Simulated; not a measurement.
# VO2: from the listed structure to its properties

The task, for VO2: find the equilibrium cell and compute bands, density of states and charges.

The COD entry's cell or inner coordinates are ideal or old and differ from later refinements, so a difference from it is no clean test against experiment.

Computed with an electronic-structure code (DFT r2SCAN, scalar-relativistic, plane waves, PAW, unless a step's input says otherwise).

2 further runs of the same task are left out: 2 that didn't finish.

**1. Starting point**

It takes space group P4_2/mnm (No. 136, tetragonal). The conventional cell has a = 4.530 Å, b = 4.530 Å, c = 2.869 Å, α = 90.00°, β = 90.00°, γ = 90.00°. V (site symmetry mmm) has 6 O at 1.90 to 1.95 Å as nearest neighbours. O (site symmetry m2m) has 3 V at 1.90 to 1.95 Å as nearest neighbours.

As a file:

```
CELL_PARAMETERS angstrom
4.53000 0.00000 0.00000
0.00000 4.53000 0.00000
0.00000 0.00000 2.86900
ATOMIC_POSITIONS crystal
V 0.00000 0.00000 0.00000
V 0.50000 0.50000 0.50000
O 0.30500 0.30500 0.00000
O 0.19500 0.80500 0.50000
O 0.69500 0.69500 0.00000
O 0.80500 0.19500 0.50000
```

Source of the structure: the Crystallography Open Database.

**2. Quick check of gap, pressure and forces**

The input, input.yaml:

```yaml
crystal:
  lattice:
    - [4.53, 0.0, 0.0]
    - [0.0, 4.53, 0.0]
    - [0.0, 0.0, 2.869]
  atoms:
    - { symbol: V, position: [0.0, 0.0, 0.0], spin: 2.0 }
    - { symbol: V, position: [0.5, 0.5, 0.5], spin: 2.0 }
    - { symbol: O, position: [0.305, 0.305, 0.0] }
    - { symbol: O, position: [0.195, 0.805, 0.5] }
    - { symbol: O, position: [0.695, 0.695, 0.0] }
    - { symbol: O, position: [0.805, 0.195, 0.5] }
basis:
  ecutwfc: 500
kpoints:
  mp_grid: { grid: [4, 4, 6] }
hamiltonian:
  xc: r2scan
scf:
  occupations: { method: gaussian, width: 0.1 }
  lower_state_search: "off"
output:
  forces: true
  stress: true
  eigenvalues: true
  populations: true
magnetization:
  spin_polarized: true
```

Launch:

```
dft run input.yaml --threads 2 --pin off --max-ram 5120MiB --backend cpu --events-out ev --progress --plain --runs-dir out
```

What it wrote (excerpt; [...] marks lines left out):

```text
[...]
this state was not tested for a lower state beside it, because the mixer in use, unlike msr1, does not test its closes by its own steps (another_mixer; see scf.mixing.algorithm and scf.lower_state_search)
SCF converged after 19 iterations
Magnetization: 2.0000 μB (26.0000 up, 24.0000 down)
Absolute magnetization: 2.6977 μB (∫|ρ↑−ρ↓|, with the PAW one-centre terms)
Spin contamination: 0.0736 ħ² per cell (⟨S²⟩ above its minimum at these occupations)
[...]
  atom   4  O      0.22638418    -0.22638418     0.00000000
  atom   5  O      0.22638418     0.22638418     0.00000000
  atom   6  O     -0.22638418     0.22638418     0.00000000
[...]
--- Stress (GPa, compression-positive) ---
        0.289935       0.000000       0.000000
        0.000000       0.289935       0.000000
        0.000000       0.000000      -3.289050
  P = ⅓ Tr σ = -0.9031 GPa (-9.031 kbar)
--- Band table (eV; the first three rows and the last of 48) ---
[...]
--- Löwdin populations: 6 sites ---
  site symbol       q [e]    m [muB]
     0      V     11.5571     1.1946
     1      V     11.5571     1.1946
     2      O      6.6803    -0.1017
     3      O      6.6803    -0.1017
     4      O      6.6803    -0.1017
     5      O      6.6803    -0.1017
  spilling = 0.003293 (of n_electrons = 50.000000)
```

It took 15 s on 2 threads of Arm Neoverse V2, shared host; peak memory 0.54 GiB.

By site:

| atom | moment in the atom's sphere (μB) | Löwdin electrons |
| --- | --- | --- |
| V1 | 0.89 | 11.56 |
| V2 | 0.89 | 11.56 |
| O3 | -0.08 | 6.68 |
| O4 | -0.08 | 6.68 |
| O5 | -0.08 | 6.68 |
| O6 | -0.08 | 6.68 |

The Löwdin counts miss 0.16 of the 50 electrons, which the atomic orbitals do not span, so they are no charges.

From the probe: pressure -0.9 GPa, largest force 0.32 eV/Å, gap on this mesh none (metal). By this gap the next run takes a mesh of 8×8×12.

(Part 1 of 4 ends here.)
